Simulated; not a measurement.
## CaGa under changes of volume

One of the cells (26.055 Å³/atom); the others are scaled copies at fixed shape and fractional positions:

```
Ga Ca
1.0
     2.12475   -5.66631    0.00000
     2.12475    5.66631    0.00000
     0.00000    0.00000    4.32819
Ga Ca
2 2
Direct
  0.93501 0.06499 0.25000
  0.06499 0.93501 0.75000
  0.64434 0.35566 0.25000
  0.35566 0.64434 0.75000
```

The cell comes from a database or a generator and needn't be the stable form of this composition.

| Item | Value |
| --- | --- |
| Program | unnamed code |
| Functional | PBE |
| Potentials or basis | built-in PAW |
| Cutoff | 420 eV (not typed: the program's choice for these potentials) |
| k mesh | 7 × 7 × 6 |
| Occupations | fermi-dirac, width 0.05 eV |
| Spin | no spin polarisation |

| volume (Å³/atom) | energy over the lowest point (meV/atom) | pressure (GPa) | largest force (eV/Å) |
| --- | --- | --- | --- |
| 24.491 | 22.91 | 3.8 | 0.257 |
| 25.012 | 12.36 | 2.7 | 0.217 |
| 25.534 | 5.25 | 1.7 | 0.180 |
| 26.055 | 1.23 | 0.8 | 0.146 |
| 26.576 | 0.00 | 0.0 | 0.115 |
| 27.097 | ? | ? | ? |
| 27.618 | 4.83 | -1.4 | 0.060 |

What does the run at 27.097 Å³/atom give?

Energy over the lowest point 1.28 meV/atom; pressure -0.8 GPa; largest force 0.086 eV/Å.

Worked out: A Birch-Murnaghan fit of order 3 (a polynomial in V^(-2/3)) to the other rows has its minimum at 26.56 Å³/atom with B0 = V·E''(V) = 39 GPa and B' = 4.3 at fixed shape and positions, which overstates the stiffness. It gives 1.28 meV/atom at 27.097 Å³/atom, against the run's 1.28, and -dE/dV = -0.8 GPa, against -0.8.

Energies are extrapolated to zero smearing.

Time and hardware: 7 timed runs behind this (PBE single point; inputs of 4 atoms) took 3.4 to 5.1 s of wall time each (median 4.5 s), on 2 threads of AMD EPYC 7B13 (Zen 3). Launch command: `dft run input.yaml --threads 2 --pin off --max-ram 5120MiB --backend cpu --events-out ev --progress --plain --runs-dir out`. The hosts were shared, and the program was a development build.
